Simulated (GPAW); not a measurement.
Runs of GPAW 26.7.0 on CoPd3. Symmetry: Pm-3m, No. 221, cubic system. Conventional cell: a = 3.850 Å, b = 3.850 Å, c = 3.850 Å, α = 90.00°, β = 90.00°, γ = 90.00°. Pd (site symmetry 4/mmm) has 8 Pd at 2.72 Å and 4 Co at 2.72 Å as nearest neighbours. Co (site symmetry m-3m) is surrounded by 12 Pd at 2.72 Å. The cell comes from a database or a generator and needn't be the stable form of this composition.

| level | U | pressure (GPa) | moment (μB) |
| --- | --- | --- | --- |
| PBEsol+U | Co d U = 2 eV | -3.6 | 2.74 |
| PBEsol+U | Co d U = 3 eV | (b) | 2.86 |
| PBEsol | - | (a) | 2.76 |
| PBEsol+U | Co d U = 1 eV | (c) | 2.76 |
| PBEsol+U | Co d U = 4 eV | -0.3 | 3.00 |

Alike in all rows: task band structure; potentials or basis PAW data sets generated in the run's folder for this functional, pw; spin collinear, ferromagnetic start; cell as given; k mesh 6 × 6 × 6; cutoff (eV) 600; smearing fermi-dirac 0.05 eV.

Estimate the missing entries.

(a) -7.2; (b) -2.0; (c) -5.4.

Caveats: the U is typed as a test and isn't derived for this compound (some runs).

Wall-clock times with 4 atoms in the input: PBEsol band structure, 6.7 min; PBEsol+U band structure (4 runs), 6.8 to 7.3 min each. They ran on one thread of Arm Neoverse V2. The times give a sense of scale, and aren't a controlled comparison. The hosts were shared with other jobs, which can slow a run.
